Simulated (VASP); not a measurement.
The system is Ti2Pd.

```
CELL_PARAMETERS angstrom
-1.54500 1.54500 5.02700
1.54500 -1.54500 5.02700
1.54500 1.54500 -5.02700
ATOMIC_POSITIONS crystal
Ti 0.34000 0.34000 0.00000
Ti 0.66000 0.66000 0.00000
Pd 0.00000 0.00000 0.00000
```

* Program: VASP 6.6.1
* Task: relaxation of cell and atoms
* Functional: PBE
* Potentials or basis: VASP PAW PBE potentials, release 64 (Ti_sv, Pd)
* Cutoff: 520 eV
* k mesh: 16 × 16 × 16
* Occupations: gaussian, width 0.1 eV
* Spin: no spin polarisation

At the start: pressure 2.4 GPa; volume 16.00 Å³/atom.

Problem. Where does the relaxation end?

Solution. Over 7 steps the energy falls by 13.0 meV/atom and the volume is 16.18 Å³/atom (+1.2 %); space group I4/mmm (No. 139, to 0.05 Å).

Step by step:
```csv
step,energy change (eV),largest force (eV/Å),pressure (GPa),volume (Å³)
1,0.0000,0.7379,2.40,48.00
2,-0.0263,0.1056,-2.98,49.68
3,-0.0292,0.2517,-1.80,49.26
4,-0.0382,0.0477,0.24,48.46
5,-0.0383,0.0116,0.02,48.55
6,-0.0386,0.0112,0.00,48.55
7,-0.0389,0.0062,-0.06,48.55
```

Final structure:
```
Ti Pd
1.0
    -1.56111    1.56111    4.98055
     1.56111   -1.56111    4.98055
     1.56111    1.56111   -4.98055
Ti Pd
2 1
Direct
  0.33556 0.33556 0.00000
  0.66444 0.66444 0.00000
  0.00000 0.00000 0.00000
```

The PBE cell relaxation behind this (3 atoms in its input) took 40 min of wall time on one MPI rank of Intel Xeon Platinum 8488C (Sapphire Rapids). Launch command: `mpirun -np 1 vasp_std > vasp.out`. The host was shared with other jobs.
